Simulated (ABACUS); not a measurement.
## CuO (Tenorite) in ABACUS: the effect of pseudo set

CuO (Tenorite):

```
Cu O
1.0
     2.90398    0.00000    0.00000
     0.88211    2.76677    0.00000
    -0.69480   -0.50774    5.05944
Cu O
2 2
Direct
  0.49680 0.00320 0.50000
  0.00320 0.49680 0.00000
  0.40560 0.57140 0.75370
  0.57140 0.40560 0.25370
```

Alike in all runs:

```yaml
Program: ABACUS 3.10.1
Task: single point
Functional: PBE
Basis: plane waves
k_mesh: 7 × 7 × 4
Occupations: fermi-dirac, width 0.05 eV
Spin: no spin polarisation
```

**Question.** One run gave: pressure 6.9 GPa. Which pseudo set did it use?
A. SPMS ONCV 1.0 PBE
B. unnamed-code NC PBE
C. PseudoDojo NC SR 0.4.1 PBE standard
D. GBRV ultrasoft 1.5 PBE
E. SG15 ONCV 1.2 PBE

**Answer.** D.

| pseudo set | cutoff | pressure (GPa) |
| --- | --- | --- |
| unnamed-code NC PBE | 1252 eV | 5.7 |
| GBRV ultrasoft 1.5 PBE | 544 eV | 6.9 |
| PseudoDojo NC SR 0.4.1 PBE standard | 1252 eV | 5.5 |
| PseudoDojo NC SR 0.5 PBE stringent | 1429 eV | 5.5 |
| SG15 ONCV 1.2 PBE | 1252 eV | 5.8 |
| SPMS ONCV 1.0 PBE | 1252 eV | 6.1 |

Caveats: the run has no spin polarisation; there are fewer bands than atomic start orbitals, so a level may be missed at k points of high symmetry (some runs).

Cost: 6 timed runs behind this (PBE single point; inputs of 4 atoms) needed 43 to 58 s of wall time each (median 52 s), on 4 MPI ranks of Intel Xeon Platinum 8259CL (Skylake/Cascade Lake). The hosts were shared, so the times are rough.
